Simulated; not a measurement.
A calculation with the program of CdO (Monteponite) (native input, structure typed inline):

input.yaml

```yaml
crystal:
  lattice:
    - [0.0, 2.3495, 2.3495]
    - [2.3495, 0.0, 2.3495]
    - [2.3495, 2.3495, 0.0]
  atoms:
    - { symbol: Cd, position: [0.035715, -0.041173, 0.001099] }
    - { symbol: O, position: [0.516472, 0.500076, 0.466214] }
hamiltonian:
  xc: revpbe
  pseudopotentials: { kind: paw_fr }
magnetization:
  noncollinear: true
  spin_orbit: true
kpoints:
  mp_grid: { grid: [8, 8, 8] }
scf:
  occupations: { method: methfessel_paxton, width: 0.1 }
output:
  forces: true
  stress: true
  eigenvalues: true
  write_density: true
  write_potential: true
  elf: true
  volumetric_format: npy
```

Potentials or basis: built-in PAW.

The run is started by

```bash
$ dft run input.yaml --threads 2 --pin off --max-ram 5120MiB --backend cpu --events-out ev --progress --plain --runs-dir out
```

The cell isn't the ideal one: atoms moved at random, drawn with an rms of 0.1 Å.

Task: Write the same calculation in another form: ASE script, structure from a POSCAR.

Result: As run:

The input run.py:

```python
import json

import ase.io
import numpy as np

import dft as az

atoms = ase.io.read("POSCAR", format="vasp")

calculation = (
    az.Crystal.from_ase(atoms)
    .calculation()
    .kpoints(8, 8, 8)
    .functional("revpbe")
    .pseudopotentials(kind="paw_fr")
    .spin("noncollinear", soc=True)
    .occupations(method="methfessel_paxton", width=0.1)
    .density()
    .potential()
    .output_files(volumetric_format="npy")
    .electron_localization_function()
    .forces()
    .stress()
    .band_table(publish=True)
)
outcome = calculation.run(threads=2, events_out="events.jsonl")

report = outcome.report
for line in open("events.jsonl"):
    event = json.loads(line)
    if event["event"] == "scf_iter":
        d = event["data"]
        print(f"SCF {d['iter']:3d}  HF = {d['harris_foulkes_ev']:.6f} eV  dr2 = {d['dr2_ev']:.2e} eV")
    elif event["event"] in ("relax_step", "md_step"):
        d = event["data"]
        print(f"{event['event']} {d['step']:3d}  E = {d['lagrangian_ev']:.6f} eV")
np.set_printoptions(precision=5, suppress=True, linewidth=110)
print("converged:", report["converged"], "after", report["n_iterations"], "iterations")
print(f"free energy {report['free_energy_ev']:.6f} eV, Fermi level {report['fermi_energy_ev']:.4f} eV")
for key in ("band_edges_ev", "magnetization_mub", "site_moments_mub", "site_moments_nc_mub", "forces_ev_ang",
                "stress_gpa", "kpoints_frac", "eigenvalues_ev"):
    if report.get(key) is not None:
        print(key, np.array(report[key]), sep="\n")
```

POSCAR

```
CdO
1.0
    0.0000000000      2.3495000000      2.3495000000
    2.3495000000      0.0000000000      2.3495000000
    2.3495000000      2.3495000000      0.0000000000
Cd O
1 1
Direct
    0.0357150000     -0.0411730000      0.0010990000
    0.5164720000      0.5000760000      0.4662140000
```

Potentials or basis: built-in PAW.

The run is started by

```bash
$ python run.py
```

Both were run:

|  | native input, structure typed inline | ASE script, structure from a POSCAR |
| --- | --- | --- |
| Pressure | 10.5 GPa | 10.5 GPa |
| Largest force | 0.557 eV/Å | 0.557 eV/Å |
| Band gap on the k mesh | none (metal or under the smearing width) | none (metal or under the smearing width) |

Keys that steer only the numerical path or the files written may differ.

Caveat: the potentials were made for another functional, which shifts forces and pressure; the pressure holds a Pulay correction of +0.5 GPa for the finite cutoff.

Two timed runs behind this (inputs of 2 atoms) took 28 s of wall time each, on 2 threads of Arm Neoverse V2. The hosts were shared, and the program was a development build.
